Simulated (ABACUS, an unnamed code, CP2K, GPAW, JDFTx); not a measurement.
**NiSi2: energy against volume and a worked fit**

```xyz
3
Lattice="3.8226 0.0000 0.0000 1.9113 3.3105 0.0000 1.9113 1.1035 3.1212" Properties=species:S:1:pos:R:3 pbc="T T T"
Ni    0.0000    0.0000    0.0000
Si    5.7339    3.3105    2.3409
Si    1.9113    1.1035    0.7803
```

The cell was scaled at fixed shape and fractions and run with CP2K, POTENTIAL_UZH Ni GTH-PBE-q18, Si GTH-PBE-q4; TZVP-MOLOPT-PBE-GTH basis; PBE, k mesh 9 × 9 × 9 on the cell of 3 atoms, fermi-dirac occupations of 0.05 eV, collinear spin, ferromagnetic start, no spin-orbit coupling. Energies are those that the program minimises, any entropy of the smearing included. For a metal such a mesh isn't converged to the digits shown. The magnetic state is the one that the start led to, which needn't be the lowest.

```csv
V (Å³/atom),energy over the lowest row (meV/atom)
12.3758,46.60
12.6392,26.12
12.9025,?
13.1658,3.36
13.4291,0.00
13.6924,1.37
13.9557,7.04
```

Task: Fit the third-order Birch-Murnaghan form, give V0, B0 and B′, and predict the energy left open.

Result: With y = (V0/V)^(2/3), E = E0 + (9 V0 B0/16) [(y - 1)³ B′ + (y - 1)² (6 - 4y)]. Least squares through the rows shown give V0 = 13.4810 Å³/atom, E0 = -0.09 meV, B0 = 144.4 GPa (1 eV/Å³ = 160.218 GPa) and B′ = 3.73, with a largest miss of 0.01 meV. At V = 12.9025 the form with these constants gives 11.90 meV; the run gave 11.89 meV an atom. Other set-ups at this level, from all their volumes (Å³/atom, GPa): ABACUS, PseudoDojo NC SR 0.4.1 PBE standard, plane waves: V0 13.508, B0 144.7; the unnamed code, unnamed-code PAW (earlier soft set): V0 13.499, B0 144.5; GPAW, GPAW PAW data sets (gpaw-data 1.2.1): V0 13.607, B0 144.2; JDFTx, PseudoDojo-SR-PBE-0.5-standard: V0 13.508, B0 144.6.

The fit places equilibrium at 13.4810 Å³/atom, and compression costs more than an equal expansion, as the positive B′ requires. In the fluorite structure each Ni sits in a cube of Si, and the stiffness comes largely from Ni 3d-Si 3p hybridisation, with short-range repulsion steepening the compressed side. Symmetry fixes every atomic position, so uniform scaling misses no internal relaxation under hydrostatic load. The predicted energy agrees closely with the run, but the open point lies between fitted volumes: this supports smooth interpolation, not the use of B′ at much higher pressure.

The set-ups agree closely on the bulk modulus, from 144.2 to 144.7 GPa, while GPAW stands apart in volume at 13.607 Å³/atom, possibly because of its atomic data sets. The equilibrium volume also exceeds the measured one, in line with the slight underbinding usual for PBE in such silicides. A curve for one phase can't settle stability against other nickel silicides or the elements.

Wall times with 3 atoms in the input, where recorded: PBE equation of state in the unnamed code, 21 s on one thread. The times give a sense of scale. The hosts were shared, so the times are rough. The unnamed code was a development build.
